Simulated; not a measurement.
## ScPt: enthalpy under pressure, worked through

Computed with DFT r2SCAN, scalar-relativistic, plane waves, PAW. Run with 500 eV cutoff, 14×14×14 k-mesh, Gaussian smearing of 0.10 eV, no spin polarisation.

Starting point, cell and atoms relaxed:

```xyz
2
Lattice="3.2844 0.0000 0.0000 0.0000 3.2844 0.0000 0.0000 0.0000 3.2844" Properties=species:S:1:pos:R:3 pbc="T T T"
Sc    1.6422    1.6422    1.6422
Pt    0.0000    0.0000    0.0000
```

Cell and atoms were relaxed at each target pressure within the start's symmetry (Pm-3m), at zero temperature; other phases can be more stable under pressure. H = E + PV with P the target; E is the free energy at the smearing used, whose derivative the pressure is, per atom and counted from zero pressure.

Spin–orbit coupling is left out, which can shift energies with elements as heavy as these.

```tsv
P (GPa)	V (Å³/atom)	E − E0 (meV)	H − H0 (meV)
0	17.715	0.0	0.0
1	17.600	0.4	110.2
4	17.271	5.5	436.7
12	16.544	41.2	1280.4
25	15.616	146.7	2583.4
50	14.336	439.7	4913.6
90	12.975	1022.7	8311.3
```

Task: Thermodynamics gives dH/dP = V along a relaxed path. Integrate V over P by the trapezoid rule and compare with the computed enthalpies.

Result: With 1 eV/Å³ = 160.22 GPa, each step adds the mean volume times ΔP / 160.22:
```csv
P (GPa),∫V dP (meV),H − H0 (meV),difference (meV)
1,110.2,110.2,0.0
4,436.7,436.7,0.0
12,1280.9,1280.4,0.5
25,2585.7,2583.4,2.3
50,4922.5,4913.6,8.9
90,8331.8,8311.3,20.5
```

V(P) curves upward, so the trapezoid rule runs high; integrating a smooth curve through the same points (P as a polynomial of degree 4 in ln V) puts that excess at about 21.1 meV at 90 GPa, against the 20.5 meV found.

Task: At 90 GPa, how much of the enthalpy change is stored energy and how much is the PV term?

Result: E rises by 1023 meV/atom and PV is 90 × 12.975 / 160.22 = 7289 meV/atom, so PV makes 88 % of ΔH. So between rival structures at high pressure a small difference in volume can outweigh the difference in energy: 1 % of this volume is worth 72.9 meV/atom at this pressure.

Task: What bulk modulus do the lowest pressures give?

Result: From the pressures that the runs reached, -1.01 GPa (17.835 Å³) and 1.00 GPa (17.600 Å³), B = −ΔP/Δln V = 2.01 / 0.0133 = 151 GPa, a mean over that range.

Cost: 8 of the runs behind this (inputs of 2 atoms) needed 32 to 85 s of wall time each (median 60 s), on one thread of Arm Neoverse N1 or Arm Neoverse V2. Of these: r2SCAN cell relaxation, 38 s. Launch command: `dft run input.yaml --threads 1 --pin off --max-ram 2560MiB --backend cpu --events-out ev --progress --plain --runs-dir out`. The hosts were shared, and the program was a development build.
